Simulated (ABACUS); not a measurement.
# CsH: single point with PBE

Crystal: CsH.

```
Cs H
1.0
     0.00000    3.18800    3.18800
     3.18800    0.00000    3.18800
     3.18800    3.18800    0.00000
Cs H
1 1
Direct
  0.00209 0.00962 0.00221
  0.50240 0.49244 0.50701
```

The cell isn't the ideal one: atoms moved at random, drawn with an rms of 0.05 Å.

```json
{"Program": "ABACUS 3.10.1", "Task": "single point", "Functional": "PBE", "Potentials or basis": "PseudoDojo NC SR 0.4.1 PBE standard", "Cutoff": "1361 eV", "Density cutoff": "5442 eV", "Basis": "DZP LCAO (the cutoffs set its grid)", "k mesh": "7 × 7 × 7", "Occupations": "fermi-dirac, width 0.05 eV", "Spin": "no spin polarisation"}
```

* Pressure: 0.5 GPa
* Largest force: 0.039 eV/Å
* Band gap on the k mesh: 2.52 eV, direct
* Mulliken charges: Cs +0.41; H -0.41 e

Forces on the atoms (eV/Å):
```
Cs  -0.022  0.009 -0.031
H    0.022 -0.009  0.031
```

Levels at points of the mesh, in eV from the valence-band top:
| k point | band 2 | band 3 | band 4 | band 5 | band 6 | band 7 | band 8 | band 9 |
| --- | --- | --- | --- | --- | --- | --- | --- | --- |
| (0.00, 0.00, 0.00) | -7.85 | -7.85 | -7.85 | -1.63 | 5.29 | 5.29 | 5.29 | 6.11 |

Run time: 9.7 s on 4 MPI ranks on Intel(R) Xeon(R) CPU @ 2.60GHz (Ice Lake), on a shared host, peak memory 0.56 GiB a rank.

Caveat: the atomic orbitals were generated for these runs and aren't a published set; Mulliken charges move with the basis; spin-orbit coupling is left out, which moves the levels of the heavy elements; an odd mesh through Γ misses points on the zone boundary, where band edges often lie; the basis of atomic orbitals isn't converged, which shifts pressures, moduli and gaps.
